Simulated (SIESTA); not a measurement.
AlGaN2 under changes of volume

One of the cells (10.917 Å³/atom); the others are scaled copies at fixed shape and fractional positions:

```
CELL_PARAMETERS angstrom
3.14528 0.00000 0.00000
-1.57264 2.72389 0.00000
0.00000 0.00000 5.09689
ATOMIC_POSITIONS crystal
Ga 0.66667 0.33333 0.49717
Al 0.00000 0.00000 0.99926
N 0.00000 0.00000 0.62816
N 0.66667 0.33333 0.11180
```

The cell comes from a database or a generator and needn't be the stable form of this composition.

```yaml
Program: SIESTA 5.4.2
Functional: LDA
Potentials_or_basis: PseudoDojo 0.4 standard (LDA files)
Basis: DZP (energy shift 0.003 Ry; two zetas on semicore shells)
Grid_cutoff: 800 Ry
Energy_shift: 0.003 Ry
k_mesh: 10 × 10 × 5
Occupations: fermi-dirac, width 0.05 eV
Spin: no spin polarisation
```

```tsv
volume (Å³/atom)	energy over the lowest point (meV/atom)	pressure (GPa)	gap on the mesh (eV)	largest force (eV/Å)
10.262	15.19	10.6	3.53	0.100
10.480	4.31	5.5	3.36	0.083
10.698	0.00	0.9	3.20	0.076
10.917	1.60	-3.2	3.04	0.083
11.135	8.50	-6.9	2.88	0.089
11.353	20.12	-10.1	2.73	0.094
11.572	?	?	?	?
```

Problem. What does the run at 11.572 Å³/atom give?

Solution. Energy over the lowest point 36.01 meV/atom; pressure -13.1 GPa; gap on the mesh 2.58 eV; largest force 0.098 eV/Å.

Worked out: A Birch-Murnaghan fit of order 3 (a polynomial in V^(-2/3)) to the other rows has its minimum at 10.75 Å³/atom with B0 = V·E''(V) = 208 GPa and B' = 4.4 at fixed shape and positions, which overstates the stiffness. It gives 36.08 meV/atom at 11.572 Å³/atom, against the run's 36.01, and -dE/dV = -13.1 GPa, against -13.1. A straight line through the other rows of the gap, of slope -7.92 eV per unit of ln V (its deformation potential), extrapolates to 2.58 eV, against the run's 2.58.

Energies are extrapolated to zero smearing.

Caveats: an odd mesh through Γ misses points on the zone boundary, where band edges often lie; the basis of atomic orbitals isn't converged, which shifts pressures, moduli and gaps. Spin-orbit coupling on Ga is left out.

Timing: 7 timed runs behind this (LDA single point; inputs of 4 atoms) took 3.1 to 3.9 min of wall time each (median 3.5 min), on one thread of Arm Neoverse V1. Launch command of the longest: `siesta < AlGaN2.fdf > AlGaN2.out 2>&1`. The hosts were shared, so the times are rough.
